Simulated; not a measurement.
## Hf3Ge: equation of state with r2SCAN

The system is Hf3Ge.

```
Hf Ge
1.0
    -2.09397    2.09397    4.63807
     2.09397   -2.09397    4.63807
     2.09397    2.09397   -4.63807
Hf Ge
3 1
Direct
  0.50000 0.50000 0.00000
  0.25000 0.75000 0.50000
  0.75000 0.25000 0.50000
  0.00000 0.00000 0.00000
```

The cell comes from a database or a generator and needn't be the stable form of this composition.

```
Program             : unnamed code
Task                : equation of state
Functional          : r2SCAN
Potentials or basis : built-in PAW
Cutoff              : 500 eV
Density cutoff      : 2000 eV
k mesh              : 9 × 9 × 9
Occupations         : fermi-dirac, width 0.05 eV
Spin                : no spin polarisation
```

The equilibrium volume is 20.04 Å³/atom, the bulk modulus at fixed shape and positions is 120 GPa and the pressure derivative of the bulk modulus is 3.6.

Energy against volume, from the lowest point:
```csv
volume (Å³/atom),energy (meV/atom)
19.116,16.93
19.523,4.98
19.930,0.00
20.337,1.40
20.743,8.61
21.150,21.11
21.557,38.42
```

All runs of the series together: 6.6 min on 2 threads of Arm Neoverse N1, on a shared host.

Caveat: the cell was scaled at fixed shape and fractional positions, which overstates the stiffness of a crystal with free parameters, most of all of layers and chains; the PAW data sets were made with another functional, which shifts forces and pressure a little. The run has no spin-orbit coupling, so splittings on Hf are missing.
